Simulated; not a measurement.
# NbIr (P4/mmm): further runs

One crystal, NbIr, is run at these levels: PBE; tasks: single point.

Program: an electronic-structure code. These are calculated values, not measurements. Logs are shortened: lines on timing, memory, paths and dates and some standing lists are left out, and cuts for length are marked.

## Step 1: The structure

It takes space group P4/mmm (No. 123, tetragonal). The conventional cell has a = 2.850 Å, b = 2.850 Å, c = 3.861 Å, α = 90.00°, β = 90.00°, γ = 90.00°. Ir (site symmetry 4/mmm) has 8 Nb at 2.79 Å and 4 Ir at 2.85 Å as nearest neighbours. Nb (site symmetry 4/mmm) is surrounded by 8 Ir at 2.79 Å and 4 Nb at 2.85 Å.

## Step 2: Single point, PBE, 14.74 Å³/atom (volume scaled by 0.94)

input.yaml

```yaml
crystal:
  lattice:
    - [2.7921607523, 0.0, 0.0]
    - [0.0, 2.7921607523, 0.0]
    - [0.0, 0.0, 3.7821819658]
  atoms:
    - { symbol: Ir, position: [0.0, 0.0, 0.0] }
    - { symbol: Nb, position: [0.5, 0.5, 0.5] }
kpoints:
  mp_grid: { grid: [9, 9, 7] }
scf:
  occupations: { method: fermi_dirac, width: 0.05 }
hamiltonian:
  xc: pbe
  pseudopotentials: { kind: all_electron, lapw: { basis_error: 0.0005 } }
output:
  forces: true
  stress: true
  eigenvalues: true
```

Potentials or basis: all-electron LAPW, scalar-relativistic.

Run with:

```console
$ dft run input.yaml --threads 1 --pin off --max-ram 3072MiB --backend cpu --events-out ev --progress --plain --runs-dir out
```

The program printed:

```text
Warning: RAYON_NUM_THREADS=1 ignored (pool sized by the plan → 1); use --threads N
LAPW: plane waves up to 8.640 Å⁻¹, error target 5.0e-4 eV per atom; small_component_spin mean_spin; Nb in spheres of 1.338 Å, 31 of its electrons in bands, Dirac shells []; Ir in spheres of 1.396 Å, 41 of its electrons in bands, Dirac shells [] (how accurate: hamiltonian.pseudopotentials.lapw.basis_error, Limitations)
Engine: dft, x86_64-unknown-linux-gnu
Pseudopotentials: kind: all_electron
Pseudopotential: Ir, LAPW, valence charge 41, lapw/all_electron/scalar/gaussian/Ir, Koelling and Harmon's equation, gaussian nucleus
Pseudopotential: Nb, LAPW, valence charge 31, lapw/all_electron/scalar/gaussian/Nb, Koelling and Harmon's equation, gaussian nucleus
Functional definition: PBE
  parameter kappa = 0.804
  parameter beta = 0.06672455060314922
  exchange = pbe_x(kappa = kappa, mu = beta*pi^2/3)
  correlation = pbe_c(beta = beta)
Crystal: 2 atoms, lattice volume = 29.487 Å³
Basis set: ecut = 284.39203843446046 eV, 319 PW (Γ), exchange–correlation at level 2
Bands: 44, of which v1, the nominal top of the filled ones, is band 36 counted from 1 (35 counted from 0)
Symmetry: 16 space group operations
Space group: P4/mmm (ITA 123), of the structure as read, at distance tolerance 3.1e-5 Å
k-points: 60 of 567
Non-local potential: Ir, projectors of the file, none
Non-local potential: Nb, projectors of the file, none
Initial density: superposition of atomic densities (chi_scale 0.1, normalization cell, long waves kept (reshape's long-wave potential 0.00 eV rms))
Initial wavefunctions: plane waves of lowest kinetic energy (no species holds an atomic orbital)
Functional: x = pbe(κ = 0.804, μ = 0.2195149727645171), c = pbe(β = 0.06672455060314922)
iter 1 solved again at ethr=3.95e-3 eV; its pass at ethr=1.00e-1 eV (dr2=2.85e0 eV) is discarded
SCF iter   1: F=—  HF=-588973.681893 eV  |F-HF|=—  |Δ(HF+E_count)|=         —  Δρ=7.26e-2  dr2=2.85e0  ethr=3.95e-3  ⟨swp⟩=2.0  Hψ=15906  notcnv=0
preconditioner: auto → Kerker (q_TF=auto, 3.166 Å⁻¹)  [metal: Δε(μ)=0.003 eV  Ē_g=18.770 eV  σ=0.050 eV  W_gap=0.02  n_scr=14 (ndim 8)  ℏωp=30.6 eV  f_vac=0.000  D(μ)=1.25/eV (n_scr^D=6)]
iter 2 solved again at ethr=1.92e-4 eV; its pass at ethr=3.95e-3 eV (dr2=1.38e-1 eV) is discarded
SCF iter   2: F=—  HF=-588972.742863 eV  |F-HF|=—  |Δ(HF+E_count)|=   9.39e-1  Δρ=2.24e-2  dr2=1.38e-1  ethr=1.92e-4  ⟨swp⟩=2.0  Hψ=12979  notcnv=0
SCF iter   3: F=—  HF=-588972.672355 eV  |F-HF|=—  |Δ(HF+E_count)|=   7.05e-2  Δρ=2.97e-2  dr2=5.03e-1  ethr=1.92e-4  ⟨swp⟩=2.0  Hψ=8220  notcnv=0
SCF iter   4: F=—  HF=-588972.593786 eV  |F-HF|=—  |Δ(HF+E_count)|=   7.86e-2  Δρ=1.68e-2  dr2=1.54e-1  ethr=1.92e-4  ⟨swp⟩=2.0  Hψ=7095  notcnv=0
SCF iter   5: F=—  HF=-588972.575280 eV  |F-HF|=—  |Δ(HF+E_count)|=         —  Δρ=5.45e-3  dr2=1.61e-2  ethr=1.92e-4  ⟨swp⟩=2.0  Hψ=7032  notcnv=0
the basis was enlarged: its passes take 899.5 KiB over the memory plan, 1 of 1 planned eigensolver slots
SCF iter   6: F=—  HF=-588972.573826 eV  |F-HF|=—  |Δ(HF+E_count)|=   1.45e-3  Δρ=1.76e-3  dr2=1.52e-3  ethr=2.23e-5  ⟨swp⟩=2.0  Hψ=7754  notcnv=0
SCF iter   7: F=—  HF=-588972.573820 eV  |F-HF|=—  |Δ(HF+E_count)|=   5.39e-6  Δρ=9.47e-4  dr2=5.58e-4  ethr=2.12e-6  ⟨swp⟩=2.0  Hψ=7753  notcnv=0
SCF iter   8: F=—  HF=-588972.573739 eV  |F-HF|=—  |Δ(HF+E_count)|=   8.14e-5  Δρ=3.27e-4  dr2=5.18e-5  ethr=7.75e-7  ⟨swp⟩=2.0  Hψ=7753  notcnv=0
SCF iter   9: F=—  HF=-588972.573735 eV  |F-HF|=—  |Δ(HF+E_count)|=   3.97e-6  Δρ=8.44e-5  dr2=4.50e-6  ethr=7.20e-8  ⟨swp⟩=2.0  Hψ=7753  notcnv=0
SCF iter  10: F=—  HF=-588972.573734 eV  |F-HF|=—  |Δ(HF+E_count)|=   7.10e-7  Δρ=4.61e-5  dr2=9.90e-7  ethr=6.25e-9  ⟨swp⟩=2.0  Hψ=7753  notcnv=0
SCF iter  11: F=-588972.573734 eV  HF=-588972.573734 eV  |F-HF|=5.60e-8  |Δ(HF+E_count)|=   3.02e-7  Δρ=1.33e-5  dr2=6.96e-8  ethr=1.38e-9  ⟨swp⟩=2.0  Hψ=7753  notcnv=0
SCF 1 converged in 11 iterations: F = -588972.573734 eV  dr2 = 6.96e-8
SCF converged after 11 iterations
Free energy (F): -588972.573734 eV
Harris-Foulkes:  -588972.573734 eV  (|F-HF|=5.60e-8)
Internal energy: -588972.558531 eV  (E = F + TS)
E sigma→0 (E₀):  -588972.566132 eV
Entropy (-TS):   -0.015203 eV (-7.602 meV/atom)
Fermi energy:    27.740274 eV
--- Per-component energies (eV) ---
  E_band       = -7308.432502
  E_kinetic    = 656382.366668
  E_xc         = -12718.563148
  E_electrostatic = -1232636.362050  (all electrons and nuclei)
  E_smearing   = -0.015203  (= −TS)
  E_closure    = 0.000000  (closes the sum)
  E_atoms      = -588952.291334  (free atoms, spherical and without spin; not in F)
  Σ components = -588972.573734   (vs F -588972.573734, Δ=0.00e0)
  Basis errors (estimates in eV, not in F): energy 1.0e-4 per atom: plane waves 7.7e-5 (4.0e-5 summed), levels above the bands 1.4e-116, relativity 3.9e-8, radial functions 2.5e-5, core shells 1.7e-7; eigenvalues (radial functions only) 2.1e-6; not estimated: angular momenta, meshes, grids; target (lapw.basis_error) 5.0e-4; muffin-tin radii Nb 1.338 Å, Ir 1.396 Å
--- Forces (eV/Å), atoms counted from 1 ---
  atom   1  Ir    -0.00000000     0.00000000     0.00000000
  atom   2  Nb    -0.00000000    -0.00000000    -0.00000000
  max |Σ_I F_I| component: 9.56e-30 eV/Å
--- Stress (GPa, compression-positive) ---
       24.823904      -0.000000       0.000000
       -0.000000      24.823904      -0.000000
        0.000000      -0.000000      29.397027
  P = ⅓ Tr σ = 26.3483 GPa (263.483 kbar)
--- Band table (eV; the first three rows and the last of 60) ---
  k-point 0: bands = ["-407.1766", "-315.0629", "-315.0578", "-315.0578", "-257.0323", "-257.0162", "-256.9987", "-256.9987", "-256.9487", "-164.6502", "-164.6485", "-164.6414", "-164.6414", "-164.6290", "-64.3379", "-28.7007", "-28.6951", "-28.6951", "-28.6871", "-28.6496", "-28.6496", "-28.6387", "-26.9772", "-21.2880", "-21.0824", "-21.0824", "-3.0992", "-2.4741", "-2.4741", "18.9167", "21.3622", "21.7613", "25.2942", "25.2942", "26.6916", "27.4742", "29.4067", "31.9260", "32.5681", "32.6474", "32.6474", "39.7074", "39.7074", "40.7565"]
  k-point 1: bands = ["-407.1766", "-315.0629", "-315.0578", "-315.0578", "-257.0323", "-257.0162", "-256.9987", "-256.9987", "-256.9487", "-164.6502", "-164.6485", "-164.6414", "-164.6414", "-164.6290", "-64.3378", "-28.7007", "-28.6951", "-28.6951", "-28.6871", "-28.6496", "-28.6496", "-28.6387", "-26.9799", "-21.2829", "-21.0821", "-21.0821", "-3.1268", "-2.4764", "-2.4764", "19.2319", "21.5752", "21.8849", "25.4387", "25.4387", "26.3994", "27.5194", "28.9563", "31.1251", "31.9924", "31.9924", "32.4674", "40.7029", "40.7029", "41.3743"]
  k-point 2: bands = ["-407.1766", "-315.0629", "-315.0578", "-315.0578", "-257.0323", "-257.0162", "-256.9987", "-256.9987", "-256.9487", "-164.6502", "-164.6485", "-164.6414", "-164.6414", "-164.6290", "-64.3378", "-28.7008", "-28.6951", "-28.6951", "-28.6872", "-28.6496", "-28.6496", "-28.6387", "-26.9859", "-21.2714", "-21.0815", "-21.0815", "-3.1883", "-2.4816", "-2.4816", "20.0619", "22.1570", "22.2179", "25.7168", "25.8278", "25.8278", "27.5940", "27.6267", "29.7639", "30.7414", "30.7414", "32.2385", "42.9564", "42.9564", "43.0247"]
  k-point 59: bands = ["-407.1766", "-315.0629", "-315.0578", "-315.0578", "-257.0323", "-257.0162", "-256.9987", "-256.9987", "-256.9487", "-164.6502", "-164.6484", "-164.6414", "-164.6414", "-164.6290", "-64.3085", "-28.6992", "-28.6985", "-28.6985", "-28.6846", "-28.6489", "-28.6489", "-28.6402", "-26.7011", "-21.3594", "-21.3587", "-21.2269", "-3.4717", "-3.4714", "-2.9369", "22.7444", "23.4516", "23.8300", "23.9973", "25.4467", "25.6921", "26.8167", "29.3122", "30.5344", "33.6416", "34.9600", "37.7420", "38.5177", "38.8880", "40.2780"]
```

Run time: 33 s. Hardware: 1 thread of AMD EPYC 7R43 (Zen 3), shared host; peak memory 0.47 GiB.

What came out:

- Free energy: -588972.5737 eV
- Pressure: 26.3 GPa
- Band gap on the k mesh: none (metal or under the smearing width)

## Step 3: Single point, PBE, 15.06 Å³/atom (volume scaled by 0.96)

Changes to input.yaml since step 2:

```diff
@@ -2,5 +2,5 @@
   lattice:
-    - [2.7921607523, 0.0, 0.0]
-    - [0.0, 2.7921607523, 0.0]
-    - [0.0, 0.0, 3.7821819658]
+    - [2.8118245041, 0.0, 0.0]
+    - [0.0, 2.8118245041, 0.0]
+    - [0.0, 0.0, 3.8088179276]
   atoms:
```

Potentials or basis: all-electron LAPW, scalar-relativistic.

Run with:

```console
$ dft run input.yaml --threads 1 --pin off --max-ram 3072MiB --backend cpu --events-out ev --progress --plain --runs-dir out
```

Wall time 35 s (1 thread of AMD EPYC 7R43 (Zen 3), shared host); peak memory 0.48 GiB.

Results (log left out):

- Free energy: -588972.6621 eV
- Pressure: 18.9 GPa
- Band gap on the k mesh: none (metal or under the smearing width)

## Step 4: Single point, PBE, 15.37 Å³/atom (volume scaled by 0.98)

Changes to input.yaml since step 3:

```diff
@@ -2,5 +2,5 @@
   lattice:
-    - [2.8118245041, 0.0, 0.0]
-    - [0.0, 2.8118245041, 0.0]
-    - [0.0, 0.0, 3.8088179276]
+    - [2.83121701, 0.0, 0.0]
+    - [0.0, 2.83121701, 0.0]
+    - [0.0, 0.0, 3.8350864675]
   atoms:
```

Run with:

```console
$ dft run input.yaml --threads 1 --pin off --max-ram 3072MiB --backend cpu --events-out ev --progress --plain --runs-dir out
```

Run time: 31 s. Hardware: 1 thread of AMD EPYC 7R43 (Zen 3), shared host; peak memory 0.47 GiB.

It converged, with:

- Free energy: -588972.7229 eV
- Pressure: 12.2 GPa
- Band gap on the k mesh: none (metal or under the smearing width)

## Step 5: Single point, PBE, 15.68 Å³/atom

Changes to input.yaml since step 4:

```diff
@@ -2,5 +2,5 @@
   lattice:
-    - [2.83121701, 0.0, 0.0]
-    - [0.0, 2.83121701, 0.0]
-    - [0.0, 0.0, 3.8350864675]
+    - [2.850347435, 0.0, 0.0]
+    - [0.0, 2.850347435, 0.0]
+    - [0.0, 0.0, 3.861]
   atoms:
```

Run with:

```console
$ dft run input.yaml --threads 1 --pin off --max-ram 3072MiB --backend cpu --events-out ev --progress --plain --runs-dir out
```

Wall time 43 s (1 thread of AMD EPYC 7R43 (Zen 3), shared host); peak memory 0.47 GiB.

The run converged. Its results:

| Item | Value |
| --- | --- |
| Free energy | -588972.7588 eV |
| Pressure | 6.2 GPa |
| Band gap on the k mesh | none (metal or under the smearing width) |

## Step 6: Single point, PBE, 16.00 Å³/atom (volume scaled by 1.02)

Changes to input.yaml since step 5:

```diff
@@ -2,5 +2,5 @@
   lattice:
-    - [2.850347435, 0.0, 0.0]
-    - [0.0, 2.850347435, 0.0]
-    - [0.0, 0.0, 3.861]
+    - [2.8692244582, 0.0, 0.0]
+    - [0.0, 2.8692244582, 0.0]
+    - [0.0, 0.0, 3.8865702816]
   atoms:
```

Potentials or basis: all-electron LAPW, scalar-relativistic.

Run with:

```console
$ dft run input.yaml --threads 1 --pin off --max-ram 3072MiB --backend cpu --events-out ev --progress --plain --runs-dir out
```

It took 36 s on 1 thread of AMD EPYC 7R43 (Zen 3), shared host; peak memory 0.48 GiB.

It converged, with:

- Free energy: -588972.7725 eV
- Pressure: 0.8 GPa
- Band gap on the k mesh: none (metal or under the smearing width)

## Step 7: Single point, PBE, 16.31 Å³/atom (volume scaled by 1.04)

Changes to input.yaml since step 6:

```diff
@@ -2,5 +2,5 @@
   lattice:
-    - [2.8692244582, 0.0, 0.0]
-    - [0.0, 2.8692244582, 0.0]
-    - [0.0, 0.0, 3.8865702816]
+    - [2.8878563079, 0.0, 0.0]
+    - [0.0, 2.8878563079, 0.0]
+    - [0.0, 0.0, 3.9118084581]
   atoms:
```

Run with:

```console
$ dft run input.yaml --threads 1 --pin off --max-ram 3072MiB --backend cpu --events-out ev --progress --plain --runs-dir out
```

Wall time 31 s (1 thread of AMD EPYC 7R43 (Zen 3), shared host); peak memory 0.47 GiB.

The run converged. Its results:

```
Free energy            : -588972.7661 eV
Pressure               : -4.0 GPa
Band gap on the k mesh : none (metal or under the smearing width)
```

## Step 8: Single point, PBE, 16.63 Å³/atom (volume scaled by 1.06)

Changes to input.yaml since step 7:

```diff
@@ -2,5 +2,5 @@
   lattice:
-    - [2.8878563079, 0.0, 0.0]
-    - [0.0, 2.8878563079, 0.0]
-    - [0.0, 0.0, 3.9118084581]
+    - [2.9062507931, 0.0, 0.0]
+    - [0.0, 2.9062507931, 0.0]
+    - [0.0, 0.0, 3.9367251074]
   atoms:
```

Run with:

```console
$ dft run input.yaml --threads 1 --pin off --max-ram 3072MiB --backend cpu --events-out ev --progress --plain --runs-dir out
```

Run time: 38 s. Hardware: 1 thread of AMD EPYC 7R43 (Zen 3), shared host; peak memory 0.47 GiB.

The run converged. Its results:

```
Free energy            : -588972.7417 eV
Pressure               : -8.4 GPa
Band gap on the k mesh : none (metal or under the smearing width)
```

## Step 9: The reference run

An earlier run on the cell as given: functional PBE; potentials or basis all-electron LAPW, scalar-relativistic; cutoff 251 eV (chosen from the basis error); basis error allowed 0.001 eV/atom; k mesh 9 × 9 × 7; occupations fermi-dirac, width 0.05 eV; no spin polarisation.

- Pressure: 6.2 GPa
- Band gap on the k mesh: none (metal or under the smearing width)
